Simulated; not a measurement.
Computed with an electronic-structure code, not measured. Plane-wave DFT: an element X is put into a periodic supercell of the crystal below and the atoms relax. X is one of the candidates, and is told by the neutral defect's formation energy over the elements (uncorrected), its moments where the run had spin, and its relaxed neighbours, eight at most.

```
cell
1.0
     2.2963   -6.7056    0.0000
     2.2963    6.7056    0.0000
     0.0000    0.0000    6.6510
La Si
4 4
Direct
  0.2754 0.7246 0.2500
  0.7246 0.2754 0.7500
  0.5516 0.4484 0.2500
  0.4484 0.5516 0.7500
  0.0913 0.9087 0.9374
  0.9087 0.0913 0.0626
  0.9087 0.0913 0.4374
  0.0913 0.9087 0.5626
```

- host atoms in supercell: 32
- functional: PBE
- wave cutoff: 420 eV
- k mesh: 3, 2, 2
- k shift: 0, 0.5, 0.5 mesh steps
- gaussian smearing: 0.05 eV
- start displacement: 0 angstrom
- electrons started on: no chosen atoms
- candidate elements: Ca, Y, Ba, Gd, Yb, Lu
- found formation energy: 0.098 eV
- found moment change of cell: 8.27 muB
- found absolute moment of cell: 8.48 muB
- found largest move from host sites: 0.044 angstrom
- found added atom moment: 7.08 muB

```
supercell vector  supercell times a (host cell vectors)  supercell times b (host cell vectors)  supercell times c (host cell vectors)
               A                                      1                                      2                                      0
               B                                     -1                                      0                                     -1
               C                                     -1                                      0                                      1
```

```tsv
change element	change kind	change place a (host cell vectors)	change place b (host cell vectors)	change place c (host cell vectors)
X	on La	-0.7246	0.7246	0.25
```

| found neighbour element | found neighbour distance (angstrom) |
| --- | --- |
| Si | 3.096 |
| Si | 3.096 |
| Si | 3.11 |
| Si | 3.11 |
| Si | 3.223 |
| Si | 3.223 |
| La | 3.672 |
| La | 3.801 |

Q: Which element is X?

A: Gd.

Caveats: the atoms kept the symmetry of the start, so a distorted state could lie lower; the supercell is small.

Wall times: PBE single point (32 atoms), 8.3 s; PBE cell relaxation (8 atoms), 47 s; PBE relaxation (32 atoms), 4.9 min. They ran on 8 threads of Arm Neoverse V1. Launch command: `dft run input.yaml --threads 8 --pin off --max-ram 14336MiB --backend cpu --events-out ev --progress --plain --runs-dir out`. This isn't a like-for-like benchmark. The machines were shared, and the program was a development build.
